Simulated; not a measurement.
Zn2SeS: what symmetry allows forces and stress to be

```xyz
4
Lattice="3.8530 0.0852 0.0439 0.0852 3.8530 0.0439 0.0620 0.0620 5.9395" Properties=species:S:1:pos:R:3 pbc="T T T"
Zn    1.9669    0.0994    4.5151
Zn    0.0477    1.9480    1.4683
Se    0.0300    0.0319    2.9698
S     1.9864    1.9517    0.0439
```

These are results of DFT PBE, scalar-relativistic, plane waves, PAW, not measurements.

Plane waves to 420 eV, a k mesh through Γ of 8×8×6 on the computed 4-atom cell and Gaussian smearing (0.02 eV); no spin polarisation.

This distorted cell has space group C2, with 2 operations.

Q: Without a calculation: in which directions can each atom feel a force?

A: A force must be left unchanged by every operation that keeps its atom in place, so it lies in the space that those operations leave fixed. Atoms that the group maps onto each other feel forces of one size.
```tsv
atom	site symmetry	operations at the site	equivalent to atom	allowed force (Cartesian)
Zn1	1	1	1	any direction
Zn2	1	1	1	any direction
Se3	2	2	3	along (0.71, -0.71, 0.00)
S4	2	2	4	along (0.71, -0.71, 0.00)
```

That leaves 5 independent force components of 12, tied by 1 condition that the forces sum to zero, so 4 remain. A relaxation in this cell that keeps the symmetry moves the atoms in these directions alone.

Q: And the stress tensor?

A: It must be invariant under the point group, which leaves 4 independent components: xx = yy, yz = xz.

Q: Do the computed values obey this?

A: Yes. Forces (eV/Å):
```
Zn1 -0.067 -0.035  0.337
Zn2  0.035  0.067 -0.337
Se3  0.110 -0.110  0.000
S4  -0.078  0.078  0.000
```

Stress (GPa, compression positive, xx yy zz yz xz xy): 0.56 0.56 -3.11 -0.90 -0.90 -0.57. The program imposes the same operations on density, forces and stress, so this confirms the analysis and is no independent test of the calculation.

The PBE single point behind this (4 atoms in its input) took 12 s of wall time on one thread (processor not recorded). The program was a development build.
